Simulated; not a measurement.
# Gradients around a point defect in CaF2 with yttrium replacing Ca

Defect: yttrium replacing Ca, cell charge +1, 24 atoms; a supercell of CaF2 (fluorite type, Fm-3m) built from a measured structure from the Crystallography Open Database (COD), with the ions relaxed around the defect (PBE).

```cif
data_Ca7YF16
_symmetry_space_group_name_H-M 'Fm-3m'
_symmetry_Int_Tables_number 225
_cell_length_a 10.9240
_cell_length_b 10.9240
_cell_length_c 10.9240
_cell_angle_alpha 90.000
_cell_angle_beta 90.000
_cell_angle_gamma 90.000
loop_
_atom_site_label
_atom_site_type_symbol
_atom_site_symmetry_multiplicity
_atom_site_Wyckoff_symbol
_atom_site_fract_x
_atom_site_fract_y
_atom_site_fract_z
Y Y 4 a 0.0000 0.0000 0.0000
Ca2 Ca 24 d 0.2500 0.2500 0.0000
Ca8 Ca 4 b 0.5000 0.5000 0.5000
F9 F 32 f 0.1207 0.1207 0.1207
F12 F 32 f 0.6271 0.3729 0.3729
```

One atom of each set is listed; the run and its k-mesh use a cell of 24 atoms with edges of 7.72, 7.72, 7.72 Å.

The numbers come from a DFT calculation (PBE, plane waves and PAW, scalar-relativistic, 420 eV cutoff, Γ-centred 3×3×3 k-points, Fermi–Dirac smearing 0.01 eV, cell charge +1).

Conventions: |V_zz| ≥ |V_yy| ≥ |V_xx|, η = (V_xx − V_yy)/V_zz, C_Q = eQV_zz/h.

Moments used: Q(43Ca) = -40.80 mb. A dash for C_Q marks nuclei without such a moment.

(1) What gradients do the nuclei at and around the defect feel?

Answers

(1) The run is not spin-polarised.

```json
{"site": "Y", "atoms alike": "1", "distance (Å)": "0.00", "V_zz (10²¹ V/m²)": "0.00", "η": "–", "C_Q (MHz)": "–"}
{"site": "F9", "atoms alike": "8", "distance (Å)": "2.28", "V_zz (10²¹ V/m²)": "1.31", "η": "0.00", "C_Q (MHz)": "–"}
{"site": "Ca2", "atoms alike": "6", "distance (Å)": "3.86", "V_zz (10²¹ V/m²)": "-0.85", "η": "0.73", "C_Q (MHz)": "0.837"}
{"site": "F12", "atoms alike": "8", "distance (Å)": "4.52", "V_zz (10²¹ V/m²)": "0.15", "η": "0.00", "C_Q (MHz)": "–"}
{"site": "Ca8", "atoms alike": "1", "distance (Å)": "5.46", "V_zz (10²¹ V/m²)": "0.00", "η": "–", "C_Q (MHz)": "0"}
```

In the pure host every site is cubic and has no gradient, so all of these come from the defect and its images.

The impurity has 8 F at 2.28 Å.

The defect repeats with the cell of 24 atoms, so it feels its images. Ca2, F12 and Ca8 lie about as near to a second image as to the first, so V_zz and η there (zeros too) aren't those beside a lone defect. The relaxation keeps the site symmetry m-3m of the start, so the impurity can't leave its site; a start off the site could end lower. A uniform background compensates the cell's charge. Without spin–orbit coupling (the program notes it for Y) the gradients can shift by some per cent, and by up to a factor of two, as the program warns.

A run of the calculation behind this (24 atoms in its input) took 47 s (wall time) on one thread of Arm Neoverse V1. Launch command: `dft run input.yaml --threads 1 --pin off --max-ram 2560MiB --backend cpu --events-out ev --progress --plain --runs-dir out`. The machine was shared with other jobs. The program was a development build.
